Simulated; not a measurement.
## A run on CaB2H8

```yaml
crystal:
  lattice:
    - [6.992627, 0.0, 0.0]
    - [0.0, 6.992627, 0.0]
    - [0.0, 0.0, 4.350497]
  atoms:
    - { symbol: Ca, position: [0.5, 0.0, 0.247109] }
    - { symbol: Ca, position: [0.0, 0.5, 0.752891] }
    - { symbol: B, position: [0.200064, 0.314875, 0.252813] }
    - { symbol: B, position: [0.799936, 0.685125, 0.252813] }
    - { symbol: B, position: [0.314875, 0.799936, 0.747187] }
    - { symbol: B, position: [0.685125, 0.200064, 0.747187] }
    - { symbol: H, position: [0.374459, 0.302417, 0.240033] }
    - { symbol: H, position: [0.625541, 0.697583, 0.240033] }
    - { symbol: H, position: [0.302417, 0.625541, 0.759967] }
    - { symbol: H, position: [0.697583, 0.374459, 0.759967] }
    - { symbol: H, position: [0.138009, 0.238301, 0.485101] }
    - { symbol: H, position: [0.861991, 0.761699, 0.485101] }
    - { symbol: H, position: [0.238301, 0.861991, 0.514899] }
    - { symbol: H, position: [0.761699, 0.138009, 0.514899] }
    - { symbol: H, position: [0.170825, 0.488399, 0.254563] }
    - { symbol: H, position: [0.829175, 0.511601, 0.254563] }
    - { symbol: H, position: [0.488399, 0.829175, 0.745437] }
    - { symbol: H, position: [0.511601, 0.170825, 0.745437] }
    - { symbol: H, position: [0.125061, 0.237635, 0.031061] }
    - { symbol: H, position: [0.874939, 0.762365, 0.031061] }
    - { symbol: H, position: [0.237635, 0.874939, 0.968939] }
    - { symbol: H, position: [0.762365, 0.125061, 0.968939] }
kpoints:
  mp_grid: { grid: [4, 4, 7] }
scf:
  occupations: { method: fermi_dirac, width: 0.02 }
  max_iter: 80
hamiltonian:
  xc: pbe
  pseudopotentials: { kind: paw }
output:
  forces: true
  stress: true
  populations: true
  efg:
    quadrupole_moments_barn: { Ca: -0.0408, B: 0.04059, H: 0.00285783 }
    contact_densities: true
ENCUT: 400
```

```sh
dft run input.yaml --threads 1 --pin off --max-ram 2560MiB --backend cpu --events-out ev --progress --plain --runs-dir out
```

(1) Does this calculation finish, and if not, why?

## Answers

(1) The input was rejected before any iteration. The input holds a keyword of another program. The program says:

```
Error: YAML parse error: error: line 44 column 1: unknown field `ENCUT`, expected one of crystal, accuracy, basis, kpoints, hamiltonian, magnetization, projection, total_charge, correlation, batch, efield, external_charges, scf, relax, neb, saddle, md, ramp, phonons, dielectric, real_time, elastic, magnetic_configurations, gw, evaluate, workflow, output, checkpoint, execution
  --> <input>:44:1
   |
42 |     quadrupole_moments_barn: { Ca: -0.0408, B: 0.04059, H: 0.0028…
43 |     contact_densities: true
44 | ENCUT: 400
   | ^ unknown field `ENCUT`, expected one of crystal, accuracy, basis, kpoints, hamiltonian, magnetization, projection, total_charge, correlation, batch, efield, external_charges, scf, relax, neb, saddle, md, ramp, phonons, dielectric, real_time, elastic, magnetic_configurations, gw, evaluate, workflow, output, checkpoint, execution
```

Against a sound input the change was `ENCUT`: not typed → 400; `scf.max_iter`: not typed → 80.

With the sound settings the run converges and gives V_zz (10²¹ V/m²) Ca 1.28 (η 0.04), B 0.21 (η 0.30), H7 1.85 (η 0.11), H11 1.76 (η 0.14), H15 1.67 (η 0.15), H19 1.76 (η 0.14); a site carries the number of its first atom in the input. The lattice is static: at room temperature BH₄ may turn and average the couplings of its hydrogen.
